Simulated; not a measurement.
**A point defect in SiC**

All numbers below come from DFT PBE, scalar-relativistic, plane waves, PAW. Settings: 420 eV cutoff, 2×2×2 k-mesh, Gaussian smearing of 0.01 eV, collinear spin in charge 0 alone.

Host crystal, relaxed:

```
Si C
1.0
     0.00000    2.18986    2.18986
     2.18986    0.00000    2.18986
     2.18986    2.18986    0.00000
Si C
1 1
Direct
  0.75000 0.75000 0.75000
  0.00000 0.00000 0.00000
```

Supercell of 54 atoms, rows in host cell vectors: 3 0 0; 0 3 0; 0 0 3. Atoms relax at the host's cell from a start displaced at random by 0.06 Å near the defect, so other minima may exist. The cell is small, so energies carry finite-size errors of tenths of an eV. The host's Kohn–Sham gap is 1.37 eV. Atoms are taken from and returned to the elements' standard states. Charged cells are corrected for image charges with the computed static dielectric tensor (mean 10.4) and aligned with the host's potential at far atoms (alignment terms reach 0.01 eV; the program doubts the alignment in some charges, where it is up to 0.01 eV). No band-filling term is added, and the Fermi level counts from the host's valence band top.

The defect is a foreign atom on a Si site at (0.750, 0.750, 0.750) of the host cell.

| charge | E_f at the valence band top (eV) | over the neutral state (eV) | moment (μB) | largest move (Å) | atoms near the site |
| --- | --- | --- | --- | --- | --- |
| 0 | 1.68 | 0.00 | 0.25 | 0.09 | 3 C at 1.98 Å, 1 C at 2.00 Å |
| -1 | 1.95 | 0.27 | 0.00 | 0.08 | 4 C at 1.98 Å |

Among the charges computed the stable one is 0 at the valence band top, changing to -1 at 0.27 eV. In charge 0 the cell has partly filled bands: a level of the defect may be part filled, the carrier may sit in the host's bands, or levels may cross between the k points, so transitions that involve it are doubtful. Fractional moments come from partly filled bands of the small cell.

(1) Which element is it? Judge by the nearest distance in charge 0 and covalent radii.
A. Bi
B. K
C. C
D. Al
E. Be

Results:

(1) D. The nearest neighbour is C at 1.98 Å, and the summed covalent radii with C are 1.97 Å for Al, 1.72 Å for Be, 2.24 Å for Bi, 1.52 Å for C, 2.79 Å for K, so Al fits best. Bonds can miss such sums by a tenth of an ångström or more.

Cost: 3 runs of about 83 core-minutes in all, on Intel Xeon Processor @ 2.50GHz (Skylake/Cascade Lake) (shared hosts).